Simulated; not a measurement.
## How TiMo stores the work of compression

Theory: DFT PBEsol, scalar-relativistic, plane waves, PAW. Run with 420 eV cutoff, 16×16×10 k-mesh, Gaussian smearing of 0.10 eV, no spin polarisation.

The relaxed crystal:

```yaml
crystal:
  lattice:
    - [1.57081, -2.30962, 0.00000]
    - [1.57081, 2.30962, 0.00000]
    - [0.00000, 0.00000, 4.24301]
  atoms:
    - { symbol: Ti, position: [0.50000, 0.50000, 0.50000] }
    - { symbol: Mo, position: [0.00000, 0.00000, 0.00000] }
```

Cell and atoms were relaxed at each target pressure within the start's symmetry (Cmmm), at zero temperature; other phases can be more stable under pressure. H = E + PV with P the target; E is the free energy at the smearing used, whose derivative the pressure is, per atom and counted from zero pressure. The mesh named is that at zero pressure; some other pressures ran on another.

| P (GPa) | V (Å³/atom) | E − E0 (meV) | H − H0 (meV) |
| --- | --- | --- | --- |
| 0 | 15.393 | 0.0 | 0.0 |
| 3 | 15.157 | 2.2 | 286.0 |
| 8 | 14.803 | 14.3 | 753.4 |
| 15 | 14.362 | 45.6 | 1390.2 |
| 30 | 13.583 | 153.5 | 2696.9 |
| 60 | 12.433 | 469.7 | 5125.6 |

**Question.** Thermodynamics gives dH/dP = V along a relaxed path. Integrate V over P by the trapezoid rule and compare with the computed enthalpies.

**Answer.** With 1 eV/Å³ = 160.22 GPa, each step adds the mean volume times ΔP / 160.22:
```csv
P (GPa),∫V dP (meV),H − H0 (meV),difference (meV)
3,286.0,286.0,0.0
8,753.5,753.4,0.1
15,1390.6,1390.2,0.4
30,2698.8,2696.9,1.9
60,5134.5,5125.6,8.8
```

V(P) curves upward, so the trapezoid rule runs high; integrating a smooth curve through the same points puts that excess at about 8.4 meV at 60 GPa, against the 8.8 meV found.

**Question.** At 60 GPa, how much of the enthalpy change is stored energy and how much is the PV term?

**Answer.** E rises by 470 meV/atom and PV is 60 × 12.433 / 160.22 = 4656 meV/atom, so PV makes 91 % of ΔH. So between rival structures at high pressure a small difference in volume can outweigh the difference in energy: 1 % of this volume is worth 46.6 meV/atom at this pressure.

**Question.** What bulk modulus do the lowest pressures give?

**Answer.** From the pressures that the runs reached, -3.01 GPa (15.648 Å³) and 3.02 GPa (15.157 Å³), B = −ΔP/Δln V = 6.03 / 0.0319 = 189 GPa, a mean over that range.

Run times: 7 of the runs behind this (inputs of 2 atoms) needed 46 to 91 s of wall time each (median 65 s), on one thread (processor not recorded). Of these: PBEsol cell relaxation, 91 s. Launch command: `dft run input.yaml --threads 1 --pin off --max-ram 1331MiB --backend cpu --events-out ev --progress --plain --runs-dir out`. The program was a development build.
